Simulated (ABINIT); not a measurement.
# MnRh (P1) in ABINIT: convergence with tolvrs

Aim: find how far tolvrs must go before the results for MnRh settle, at RPBE. This setting moves, with any that are tied to it; all else stays.

All numbers are computed with ABINIT 10.8.3 (patched build); they aren't measurements. Logs are shortened: lines on timing, memory, paths and dates and some standing lists are left out, and cuts for length are marked. The log counts tension as positive stress, the text compression.

## Step 1: The cell of the first run

The typed cell holds 2 atoms: a = 3.044 Å, b = 3.044 Å, c = 3.044 Å, α = 90.00°, β = 90.00°, γ = 90.00°.

The cell isn't the ideal one: atoms moved at random, drawn with an rms of 0.05 Å.

## Step 2: With tolvrs 0.01

File run.abi:

```
pp_dirpath "./"
pseudos "Rh.GGA_PBE-JTH.xml, Mn.GGA_PBE-JTH.xml"

acell 3*1.0
rprim
     5.7523263234     0.0000000000     0.0000000000
     0.0000000000     5.7523263234     0.0000000000
     0.0000000000     0.0000000000     5.7523263234
ntypat 2
znucl 45 25
natom 2
typat 1 2
xred
     0.5172450000     0.4890640000     0.5112090000
    -0.0043810000    -0.0156150000     0.0104210000
chkprim 0
chksymtnons 0
tolsym 1.0e-6

ecut 26.0
pawecutdg 48.0
pawxcdev 0

kptopt 1
ngkpt 5 5 5
nshiftk 1
shiftk 0.0 0.0 0.0

ixc 15

nband 22
occopt 6
tsmear 0.05 eV

nsppol 2
spinat
     0.0000000000     0.0000000000     0.6000000000
     0.0000000000     0.0000000000     4.0000000000

nstep 100
tolvrs 0.01

iomode 3
prtwf 0
prtden 0
prteig 0
prtebands 0
enunit 1
```

Potentials or basis: JTH PAW PBE v2.0.

Run with:

```console
$ abinit run.abi > log 2>&1
```

run.abo:

```text
.Version 10.8.3 of ABINIT
 Symmetries : space group P1 (#  1); Bravais aP (primitive triclinic)
================================================================================
 Values of the parameters that define the memory need of the present run
     intxc =       0    ionmov =       0      iscf =      17    lmnmax =      18
     lnmax =       6     mgfft =      30  mpssoang =       3    mqgrid =    3001
     natom =       2  nloc_mem =       2    nspden =       2   nspinor =       1
    nsppol =       2      nsym =       1    n1xccc =       1    ntypat =       2
    occopt =       6   xclevel =       2
       mpw =        1217          nfft =       27000          nkpt =          63
 PAW method is used; the additional fine FFT grid is defined by:
   mgfftf=        36    nfftf =     46656
================================================================================
================================================================================

--------------------------------------------------------------------------------
------------- Echo of variables that govern the present computation ------------
--------------------------------------------------------------------------------
 -outvars: echo values of preprocessed input variables --------
            acell      1.0000000000E+00  1.0000000000E+00  1.0000000000E+00 Bohr
              amu      1.02905500E+02  5.49380500E+01
          chkprim           0
      chksymtnons           0
             ecut      2.60000000E+01 Hartree
           enunit           1
                       outvar_i_n : Printing only first  50 k-points.
              ixc          15
                       outvar_i_n : Printing only first  50 k-points.
         kptrlatt        5    0    0      0    5    0      0    0    5
          kptrlen      2.87616316E+01
            natom           2
            nband          22
            ngfft          30      30      30
          ngfftdg          36      36      36
             nkpt          63
           nspden           2
           nsppol           2
            nstep         100
[... 409 lines left out ...]
Ewald energy        : -1.62267849379748E+02
psp_core            :  8.71869216778259E+00
local_psp           : -1.35264246676559E+02
PAW spherical_terms :  1.25370687347828E+01
internal            : -2.16121482837811E+02
'-kT*entropy'       :  2.06155411801391E-05
total_energy        : -2.16121462222270E+02
total_energy_eV     : -5.88096458457638E+03
...

--- !EnergyTermsDC
iteration_state     : {dtset: 1, }
comment             : '"Double-counting" decomposition of free energy'
band_energy         : -2.00366118355642E+01
Ewald energy        : -1.62267849379748E+02
psp_core            :  8.71869216778259E+00
xc_dc               : -3.86974602850440E+01
PAW spherical_terms : -3.80886238869070E+00
internal            : -2.16092091721264E+02
'-kT*entropy'       :  2.06155411801391E-05
total_energy_dc     : -2.16092071105723E+02
total_energy_dc_eV  : -5.88016481155181E+03
...

--- !EnergyTermsWithPAWCore
iteration_state     : {dtset: 1, }
comment             : 'Components of total free energy, including PAW core contributions'
Total energy        : -5.94351639351711E+03
Total energy DC     : -5.94348700240056E+03
Total energy (eV)   : -1.61731320243314E+05
Total energy DC (eV): -1.61730520470289E+05
...

 Cartesian components of stress tensor (hartree/bohr^3)
  sigma(1 1)= -2.01670799E-04  sigma(3 2)= -7.97123648E-07
  sigma(2 2)= -2.04011015E-04  sigma(3 1)= -2.36148375E-06
  sigma(3 3)= -2.04011698E-04  sigma(2 1)= -1.94682003E-06

-Cartesian components of stress tensor (GPa)         [Pressure=  5.9793E+00 GPa]
- sigma(1 1)= -5.93335975E+00  sigma(3 2)= -2.34521874E-02
- sigma(2 2)= -6.00221128E+00  sigma(3 1)= -6.94772505E-02
- sigma(3 3)= -6.00223138E+00  sigma(2 1)= -5.72774227E-02

== END DATASET(S) ==============================================================
================================================================================

 -outvars: echo values of variables after computation  --------
            acell      1.0000000000E+00  1.0000000000E+00  1.0000000000E+00 Bohr
           etotal     -2.1609207111E+02
            fcart     -7.3081999144E-03 -1.6960830482E-03 -1.3460037994E-04
                       7.3081999144E-03  1.6960830482E-03  1.3460037994E-04
            rprim      5.7523263234E+00  0.0000000000E+00  0.0000000000E+00
                       0.0000000000E+00  5.7523263234E+00  0.0000000000E+00
                       0.0000000000E+00  0.0000000000E+00  5.7523263234E+00
           strten     -2.0167079898E-04 -2.0401101489E-04 -2.0401169784E-04
                      -7.9712364843E-07 -2.3614837458E-06 -1.9468200269E-06
           xangst      1.5744937789E+00  1.4887108150E+00  1.5561201950E+00
                      -1.3335763991E-02 -4.7532059968E-02  3.1721523979E-02
             xred      5.1724500000E-01  4.8906400000E-01  5.1120900000E-01
                      -4.3810000000E-03 -1.5615000000E-02  1.0421000000E-02
 Calculation completed.
```

Wall time 1.9 min (1 thread of Arm Neoverse V1, shared host); peak memory 0.19 GiB.

Results:

- Free energy: -5880.1648 eV
- Pressure: 6.0 GPa
- Largest force: 0.386 eV/Å
- Band gap on the k mesh: none (metal or under the smearing width)
- Net moment: 4.00 μB per cell
- Site moments: Rh +0.44; Mn +3.41 μB
- Valence electrons inside the program's atomic spheres: Rh 14.90; Mn 13.09

## Step 3: With tolvrs 0.001

run.abi: that of step 2 with these lines changed.

```diff
@@ -40,3 +40,3 @@
 nstep 100
-tolvrs 0.01
+tolvrs 0.001
```

Potentials or basis: JTH PAW PBE v2.0.

Run with:

```console
$ abinit run.abi > log 2>&1
```

Run time: 2.2 min. Hardware: 1 thread of Arm Neoverse V1, shared host; peak memory 0.19 GiB.

It converged, with:

```
Free energy                                           : -5880.1656 eV
Pressure                                              : 2.7 GPa
Largest force                                         : 0.400 eV/Å
Band gap on the k mesh                                : none (metal or under the smearing width)
Net moment                                            : 4.00 μB per cell
Site moments                                          : Rh +0.43; Mn +3.42 μB
Valence electrons inside the program's atomic spheres : Rh 14.89; Mn 13.10
```

## Step 4: With tolvrs 0.0001

run.abi: that of step 3 with these lines changed.

```diff
@@ -40,3 +40,3 @@
 nstep 100
-tolvrs 0.001
+tolvrs 0.0001
```

Run with:

```console
$ abinit run.abi > log 2>&1
```

Run time: 2.5 min. Hardware: 1 thread of Arm Neoverse V1, shared host; peak memory 0.19 GiB.

The run converged. Its results:

| Item | Value |
| --- | --- |
| Free energy | -5880.1656 eV |
| Pressure | 2.5 GPa |
| Largest force | 0.405 eV/Å |
| Band gap on the k mesh | none (metal or under the smearing width) |
| Net moment | 4.00 μB per cell |
| Site moments | Rh +0.43; Mn +3.43 μB |
| Valence electrons inside the program's atomic spheres | Rh 14.89; Mn 13.10 |

## Step 5: With tolvrs 1e-05

run.abi: that of step 4 with these lines changed.

```diff
@@ -40,3 +40,3 @@
 nstep 100
-tolvrs 0.0001
+tolvrs 1.0e-5
```

Run with:

```console
$ abinit run.abi > log 2>&1
```

Run time: 2.7 min. Hardware: 1 thread of Arm Neoverse V1, shared host; peak memory 0.2 GiB.

The run converged. Its results:

```yaml
Free_energy: -5880.1657 eV
Pressure: 2.2 GPa
Largest_force: 0.407 eV/Å
Band_gap_on_the_k_mesh: none (metal or under the smearing width)
Net_moment: 4.00 μB per cell
Site_moments: Rh +0.43; Mn +3.43 μB
Valence_electrons_inside_the_program's_atomic_spheres: Rh 14.89; Mn 13.10
```

## Step 6: With tolvrs 1e-06

run.abi: that of step 5 with these lines changed.

```diff
@@ -40,3 +40,3 @@
 nstep 100
-tolvrs 1.0e-5
+tolvrs 1.0e-6
```

Potentials or basis: JTH PAW PBE v2.0.

Run with:

```console
$ abinit run.abi > log 2>&1
```

Run time: 2.9 min. Hardware: 1 thread of Arm Neoverse V1, shared host; peak memory 0.19 GiB.

The run converged. Its results:

| Quantity | Value |
| --- | --- |
| Free energy | -5880.1656 eV |
| Pressure | 2.2 GPa |
| Largest force | 0.406 eV/Å |
| Band gap on the k mesh | none (metal or under the smearing width) |
| Net moment | 4.00 μB per cell |
| Site moments | Rh +0.43; Mn +3.43 μB |
| Valence electrons inside the program's atomic spheres | Rh 14.89; Mn 13.10 |

## Step 7: With tolvrs 1e-08

run.abi: that of step 6 with these lines changed.

```diff
@@ -40,3 +40,3 @@
 nstep 100
-tolvrs 1.0e-6
+tolvrs 1.0e-8
```

Run with:

```console
$ abinit run.abi > log 2>&1
```

Wall time 3.3 min (1 thread of Arm Neoverse V1, shared host); peak memory 0.2 GiB.

It converged, with:

* Free energy: -5880.1656 eV
* Pressure: 2.2 GPa
* Largest force: 0.407 eV/Å
* Band gap on the k mesh: none (metal or under the smearing width)
* Net moment: 4.00 μB per cell
* Site moments: Rh +0.43; Mn +3.43 μB
* Valence electrons inside the program's atomic spheres: Rh 14.89; Mn 13.10

## Step 8: With tolvrs 1e-10

run.abi: that of step 7 with these lines changed.

```diff
@@ -40,3 +40,3 @@
 nstep 100
-tolvrs 1.0e-8
+tolvrs 1.0e-10
```

Run with:

```console
$ abinit run.abi > log 2>&1
```

Wall time 3.7 min (1 thread of Arm Neoverse V1, shared host); peak memory 0.19 GiB.

It converged, with:

```
Free energy                                           : -5880.1656 eV
Pressure                                              : 2.2 GPa
Largest force                                         : 0.407 eV/Å
Band gap on the k mesh                                : none (metal or under the smearing width)
Net moment                                            : 4.00 μB per cell
Site moments                                          : Rh +0.43; Mn +3.43 μB
Valence electrons inside the program's atomic spheres : Rh 14.89; Mn 13.10
```

## Step 9: With tolvrs 1e-13

run.abi: that of step 8 with these lines changed.

```diff
@@ -40,3 +40,3 @@
 nstep 100
-tolvrs 1.0e-10
+tolvrs 1.0e-13
```

Potentials or basis: JTH PAW PBE v2.0.

Run with:

```console
$ abinit run.abi > log 2>&1
```

It took 4.3 min on 1 thread of Arm Neoverse V1, shared host; peak memory 0.19 GiB.

It converged, with:

```
Free energy                                           : -5880.1656 eV
Pressure                                              : 2.2 GPa
Largest force                                         : 0.407 eV/Å
Band gap on the k mesh                                : none (metal or under the smearing width)
Net moment                                            : 4.00 μB per cell
Site moments                                          : Rh +0.43; Mn +3.43 μB
Valence electrons inside the program's atomic spheres : Rh 14.89; Mn 13.10
```

## Step 10: The series at a glance

| tolvrs | energy less the tightest run (meV/atom) | pressure (GPa) | largest force (eV/Å) | largest site moment (μB) | SCF cycles | CPU time (s) | peak memory (GiB) |
| --- | --- | --- | --- | --- | --- | --- | --- |
| 0.01 | 0.42 | 5.98 | 0.386 | 3.41 | 12 | 120 | 0.19 |
| 0.001 | 0.03 | 2.66 | 0.400 | 3.42 | 14 | 130 | 0.19 |
| 0.0001 | 0.00 | 2.49 | 0.405 | 3.43 | 16 | 150 | 0.19 |
| 1e-05 | 0.00 | 2.21 | 0.407 | 3.43 | 18 | 160 | 0.2 |
| 1e-06 | 0.00 | 2.24 | 0.406 | 3.43 | 19 | 170 | 0.19 |
| 1e-08 | 0.00 | 2.22 | 0.407 | 3.43 | 22 | 200 | 0.2 |
| 1e-10 | 0.00 | 2.22 | 0.407 | 3.43 | 25 | 220 | 0.19 |
| 1e-13 | 0.00 | 2.22 | 0.407 | 3.43 | 29 | 260 | 0.19 |

Against the tightest run, the energy stays within 1 meV/atom from 0.01 on; the pressure stays within 0.1 GPa from 1e-05 on; the largest force stays within 0.005 eV/Å from 0.0001 on; the largest site moment stays within 0.02 μB from 0.01 on. The tightest run that finished is the yardstick and may itself not be fully converged.

Caveats: all runs use coarse meshes; small starting moments can end in a higher magnetic state in this program; the PAW data sets were made with another functional, which shifts forces and pressure a little.
